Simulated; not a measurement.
BaC2:

```
Ba C
1.0
     2.61882    1.51197    2.48595
    -2.61882    1.51197    2.48595
     0.00000   -3.02395    2.48595
Ba C
1 2
Direct
  0.00000 0.00000 0.00000
  0.41506 0.41506 0.41506
  0.58494 0.58494 0.58494
```

The cell comes from a database or a generator and needn't be the stable form of this composition.

- Program: an electronic-structure code
- Task: single point
- Functional: PBE
- Potentials or basis: built-in PAW
- Cutoff: 420 eV (not typed: the program's choice for these potentials)
- k mesh: 7 × 7 × 7
- Occupations: fermi-dirac, width 0.05 eV
- Spin: no spin polarisation

On this cell: pressure -0.7 GPa; largest force 0.034 eV/Å; band gap on the k mesh 1.53 eV, indirect (least direct gap 2.30 eV).

The same run follows on a disturbed copy (atoms moved at random, drawn with an rms of 0.05 Å):

```xyz
3
Lattice="2.6188 1.5120 2.4860 -2.6188 1.5120 2.4860 0.0000 -3.0239 2.4860" Properties=species:S:1:pos:R:3 pbc="T T T"
Ba   -0.0157    0.0327    0.0235
C    -0.0433   -0.0055    3.0732
C     0.0220   -0.0082    4.3716
```

Q: What does the disturbed cell give?

A: The energy moves by +14.7 meV/atom; pressure -2.9 GPa; largest force 2.255 eV/Å; band gap on the k mesh 1.42 eV, indirect (least direct gap 2.03 eV).

Forces in eV/Å, atoms in the order of the input:
```
Ba   0.009 -0.055 -0.051
C    0.216  0.025  2.244
C   -0.224  0.030 -2.194
```

Stress tensor (GPa, compression positive):
```
-0.38  0.20  0.02
 0.20 -0.31  0.01
 0.02  0.01 -8.07
```

Caveats: odd divisions of the mesh miss points on the zone boundary, where band edges often lie, so the gap on the mesh can be too wide; spin-orbit coupling is left out, which moves the levels of the heavy elements.

A k mesh can miss the band edges.

Run times: of two timed runs behind this (PBE single point; inputs of 3 atoms), the shorter took 1.4 s of wall time and the longer 6.3 s, on 2 threads of Arm Neoverse V2. Launch command: `dft run input.yaml --threads 2 --pin off --max-ram 5120MiB --backend cpu --events-out ev --progress --plain --runs-dir out`. The hosts were shared, and the program was a development build.
